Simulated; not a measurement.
Na$_{2}$Au at several levels of theory

One geometry, relaxed with PBE, and single points on it; plane waves with PAW potentials, scalar-relativistic unless the row names spin-orbit coupling. No spin polarisation. Meshes are on the primitive cell of 6 atoms. Gaps are the least over mesh and band path; pressure is positive in compression. Smearing is Gaussian, 0.10 eV.

Space group I4/mcm (No. 140). a = 7.363 Å, b = 7.363 Å, c = 5.705 Å, α = 90.00°, β = 90.00°, γ = 90.00°
```
atom site symmetry x y z
  Na    8h m.2m  0.1726  0.6726  0.0000
  Au    4a       422  0.0000  0.0000  0.2500
```

| level | cutoff (eV) | k mesh | gap (eV) | pressure (GPa) | rough cost with bands (core-min) |
| --- | --- | --- | --- | --- | --- |
| PBE | 420 | 8×8×8 | 0 | 0.0 | 0.8 |

Task: What do r2SCAN, PBE with spin-orbit coupling, PBEsol give on the same cell?

Result:
```csv
level,cutoff (eV),k mesh,gap (eV),pressure (GPa),rough cost with bands (core-min)
r2SCAN,500,8×8×8,0,-1.0,1.2
PBE with spin-orbit coupling,420,8×8×8,0,-0.3,1.8
PBEsol,420,8×8×8,0,-1.4,0.8
```

Spin-orbit coupling is left out except in a row that names it, which matters for the bands of heavy elements.

Hardware used for the timed runs behind this: one thread of AMD EPYC 9R45 (Zen 5). The hosts were shared, and the program was a development build.
